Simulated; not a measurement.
Input and command of a calculation (plane waves; scalar-relativistic PAW potentials unless the input names others):

```yaml
crystal:
  lattice:
    - [2.1740986131, 1.2552164195, 9.7890239315]
    - [-2.1740986131, 1.2552164195, 9.7890239315]
    - [0.0, -2.5104328391, 9.7890239315]
  atoms:
    - { symbol: In, position: [0.599292, 0.599292, 0.599292] }
    - { symbol: In, position: [0.400708, 0.400708, 0.400708] }
    - { symbol: Te, position: [0.214486, 0.214486, 0.214486] }
    - { symbol: Te, position: [0.785514, 0.785514, 0.785514] }
    - { symbol: Te, position: [0.0, 0.0, 0.0] }
basis:
  ecutwfc: 420
kpoints:
  mp_grid: { grid: [9, 8, 10] }
hamiltonian:
  xc: pbe
scf:
  occupations: { method: gaussian, width: 0.1 }
  max_iter: 75
output:
  forces: true
  eigenvalues: true
  stress: true
relax:
  adjacent_minimum: "off"
  f_tol: 0.005
  max_steps: 80
  cell: { stress_tol: 0.05 }
```

```bash
dft run input.yaml --threads 1 --pin off --max-ram 2560MiB --backend cpu --events-out ev --progress --plain --runs-dir out
```

Abridged log:
```
The last accepted step is kept in <dir> (removed where the run ends without a failure and the disk answers)
Pseudopotentials: kind: paw
Pseudopotential: In, paw, valence charge 13, recommended cutoff 420 eV (normal)
Pseudopotential: Te, paw, valence charge 16, recommended cutoff 420 eV (normal)
Functional definition: PBE
Crystal: 5 atoms, lattice volume = 160.283 Å³
Basis set: ecut = 420 eV, 3171 PW (Γ), FFT grids on a1−a3, a2−a3, a3, exchange–correlation on 60×60×144 points (8 copies of the dense FFT grid, shifted against one another)
Bands: 45, of which v1, the nominal top of the filled ones, is band 37 counted from 1 (36 counted from 0)
Symmetry: 2 space group operations
k-points: 362 of 720
Initial density: superposition of atomic densities (neutral atoms: chi_scale 0, normalization atom), corrected by the library's trained network
Initial wavefunctions: pseudopotential atomic-orbital guess
Functional: x = pbe(κ = 0.804, μ = 0.21951497), c = pbe(β = 0.06672455)
SCF iter   1: F=—  HF=-32136.806832 eV  |F-HF|=—  |Δ(HF+E_count)|=         —  Δρ=1.37e-3  dr2=7.70e-3  ethr=1.77e-3  ⟨swp⟩=7.5  Hψ=66095  notcnv=0  defer=141
SCF iter   2: F=—  HF=-32136.802884 eV  |F-HF|=—  |Δ(HF+E_count)|=   3.95e-3  Δρ=1.07e-3  dr2=2.93e-3  ethr=1.04e-5  ⟨swp⟩=2.0  Hψ=30817  notcnv=0  defer=222
SCF iter   3: F=—  HF=-32136.801945 eV  |F-HF|=—  |Δ(HF+E_count)|=   9.39e-4  Δρ=2.28e-4  dr2=2.06e-4  ethr=3.96e-6  ⟨swp⟩=2.2  Hψ=26291  notcnv=0  defer=222
SCF iter   4: F=—  HF=-32136.801914 eV  |F-HF|=—  |Δ(HF+E_count)|=   3.13e-5  Δρ=7.31e-5  dr2=7.69e-6  ethr=2.78e-7  ⟨swp⟩=2.0  Hψ=26997  notcnv=0  defer=222
SCF iter   5: F=—  HF=-32136.801909 eV  |F-HF|=—  |Δ(HF+E_count)|=   4.81e-6  Δρ=1.40e-5  dr2=2.51e-7  ethr=1.04e-8  ⟨swp⟩=2.0  Hψ=27020  notcnv=0  defer=222
SCF iter   6: F=-32136.801909 eV  HF=-32136.801909 eV  |F-HF|=2.96e-8  |Δ(HF+E_count)|=   3.78e-7  Δρ=5.43e-6  dr2=5.70e-8  ethr=1.35e-10  ⟨swp⟩=10.8  Hψ=82600  notcnv=0
SCF 1 converged in 6 iterations: F = -32136.801909 eV  dr2 = 5.70e-8
relax step   1: F+E_penalty+E_count = -32136.80190918 eV  Δ(F+E_penalty+E_count) = +0.000e0 eV  max|allowed force component| = 2.934e-2 eV/Å  Δτ_max = 0.0000 Å  P = -0.272 GPa  Ω = 160.283 Å³  (6 SCF iters, dr2 threshold 1.00e-7 eV, accepted)
Crystal: 5 atoms, lattice volume = 159.385 Å³
Basis set: ecut = 420 eV, 3147 PW (Γ), FFT grids on a1−a3, a2−a3, a3, exchange–correlation on 60×60×144 points (8 copies of the dense FFT grid, shifted against one another)
Initial density: handed on by an earlier stage of this run
Initial wavefunctions: those handed on with the density
SCF iter   1: F=—  HF=-32136.802752 eV  |F-HF|=—  |Δ(HF+E_count)|=         —  Δρ=1.12e-3  dr2=1.18e-3  ethr=1.72e-6  ⟨swp⟩=2.9  Hψ=77975  notcnv=0
SCF iter   2: F=—  HF=-32136.802652 eV  |F-HF|=—  |Δ(HF+E_count)|=   9.92e-5  Δρ=5.83e-4  dr2=5.96e-4  ethr=1.59e-6  ⟨swp⟩=2.0  Hψ=27454  notcnv=0
   ...
SCF iter   1: F=—  HF=-32136.803436 eV  |F-HF|=—  |Δ(HF+E_count)|=         —  Δρ=5.76e-5  dr2=4.75e-6  ethr=6.88e-9  ⟨swp⟩=3.0  Hψ=77100  notcnv=0
SCF iter   2: F=—  HF=-32136.803434 eV  |F-HF|=—  |Δ(HF+E_count)|=   2.57e-6  Δρ=3.76e-5  dr2=3.40e-6  ethr=6.42e-9  ⟨swp⟩=2.0  Hψ=27910  notcnv=0
SCF iter   3: F=—  HF=-32136.803433 eV  |F-HF|=—  |Δ(HF+E_count)|=   1.16e-6  Δρ=6.38e-6  dr2=7.51e-8  ethr=4.59e-9  ⟨swp⟩=2.0  Hψ=27891  notcnv=0
SCF iter   4: F=-32136.803433 eV  HF=-32136.803433 eV  |F-HF|=5.60e-10  |Δ(HF+E_count)|=   1.54e-8  Δρ=1.05e-6  dr2=1.79e-9  ethr=2.82e-12  ⟨swp⟩=5.0  Hψ=76872  notcnv=0
SCF 4 converged in 4 iterations: F = -32136.803433 eV  dr2 = 1.79e-9
relax step   4: F+E_penalty+E_count = -32136.80343270 eV  Δ(F+E_penalty+E_count) = +7.410e-6 eV  max|allowed force component| = 1.152e-3 eV/Å  Δτ_max = 0.0011 Å  P = +0.001 GPa  Ω = 159.264 Å³  energy of the carried Pulay correction = +2.040e-4 eV  (4 SCF iters, dr2 threshold 2.09e-9 eV, accepted)
Initial wavefunctions: pseudopotential atomic-orbital guess (no wavefunctions were taken with the density)
SCF iter   1: F=—  HF=-32136.803232 eV  |F-HF|=—  |Δ(HF+E_count)|=         —  Δρ=8.61e-6  dr2=2.22e-8  ethr=4.06e-7  ⟨swp⟩=3.0  Hψ=108230  notcnv=0
SCF iter   2: F=—  HF=-32136.803230 eV  |F-HF|=—  |Δ(HF+E_count)|=   1.75e-6  Δρ=3.32e-6  dr2=1.47e-8  ethr=3.00e-11  ⟨swp⟩=3.2  Hψ=38945  notcnv=0
SCF iter   3: F=—  HF=-32136.803230 eV  |F-HF|=—  |Δ(HF+E_count)|=   6.68e-9  Δρ=1.02e-6  dr2=1.14e-9  ethr=1.99e-11  ⟨swp⟩=2.8  Hψ=29029  notcnv=0
SCF iter   4: F=-32136.803230 eV  HF=-32136.803230 eV  |F-HF|=2.91e-11  |Δ(HF+E_count)|=  4.98e-10  Δρ=1.65e-7  dr2=4.22e-11  ethr=1.00e-12  ⟨swp⟩=6.1  Hψ=76005  notcnv=0
SCF 5 converged in 4 iterations: F = -32136.803230 eV  dr2 = 4.22e-11
SCF converged after 4 iterations
Free energy (F): -32136.803230 eV
Harris-Foulkes:  -32136.803230 eV  (|F-HF|=2.91e-11)
Internal energy: -32136.796708 eV  (E = F + TS)
E sigma→0 (E₀):  -32136.799969 eV
Entropy (-TS):   -0.006522 eV (-1.304 meV/atom)
Fermi energy:    8.292428 eV
--- Forces (eV/Å), atoms counted from 1 ---
  atom   1  In     0.00031981    -0.00027227     0.00113702
  atom   2  In    -0.00031981     0.00027227    -0.00113702
  atom   3  Te     0.00007010    -0.00008353    -0.00103740
  atom   4  Te    -0.00007010     0.00008353     0.00103740
  atom   5  Te     0.00000000     0.00000000     0.00000000
--- Stress (GPa, compression-positive) ---
        0.001964       0.002591      -0.004751
        0.002591       0.004770       0.000751
       -0.004751       0.000751      -0.002650
  P = ⅓ Tr σ = 0.0014 GPa (0.014 kbar)
--- Relaxed structure (4 steps of the walk, 4 accepted, 1 SCFs on fresh bases) ---
  F+E_penalty+E_count = -32136.80323020 eV   max|allowed force component| = 1.137e-3 eV/Å   (the final SCF, on the basis selected at the relaxed cell)
  cell:  # Å, volume = 159.2640 Å³
    - [2.16975044, 1.25341416, 9.75254285]
    - [-2.17143729, 1.25241250, 9.75304593]
    - [-0.00171088, -2.50870452, 9.75316341]
  atoms:
    - { symbol: In, position: [0.59944786, 0.59965257, 0.59959213] }
    - { symbol: In, position: [0.40055213, 0.40034742, 0.40040786] }
    - { symbol: Te, position: [0.21438185, 0.21489772, 0.21453791] }
    - { symbol: Te, position: [0.78561814, 0.78510227, 0.78546208] }
    - { symbol: Te, position: [0.0, 0.0, 0.0] }
```

Question: What is wrong with this input?

Answer: The fault is a mesh that breaks the symmetry (kpoints.mp_grid.grid: [9, 9, 9] → [9, 8, 10], the first being the value of the sound run). Setting it back cures it. The log, from which this was withheld above, says: «Warning: crystal.symmetry: narrowed to the stabiliser of the k-point mesh — unitary ops 12 → 2; excluded 10 operations that carry a point of the 9×8×10 mesh (shift [0, 0, 0]) off the mesh (the run samples exactly the mesh kpoints.mp_grid names, as under crystal.symmetry.detect: false, and its converged state has the mesh's symmetry, not the crystal's; ε∞ …» The run converged all the same, with an energy at zero smearing 1.05 meV/atom below the reference's, a relaxed volume of 31.85 Å³/atom, pressure 0.00 GPa, largest force 0.001 eV/Å, no gap on the mesh, so convergence alone doesn't show that an input is right. A reference run from the same start on usual settings converged, and the end of its own relaxation has a relaxed volume of 31.92 Å³/atom, pressure -0.01 GPa, largest force 0.001 eV/Å, no gap on the mesh.

Time: 4.5 min on 1 thread of AMD EPYC 9R45 96-Core Processor (Zen 5), on a shared host, peak memory 1.8 GiB.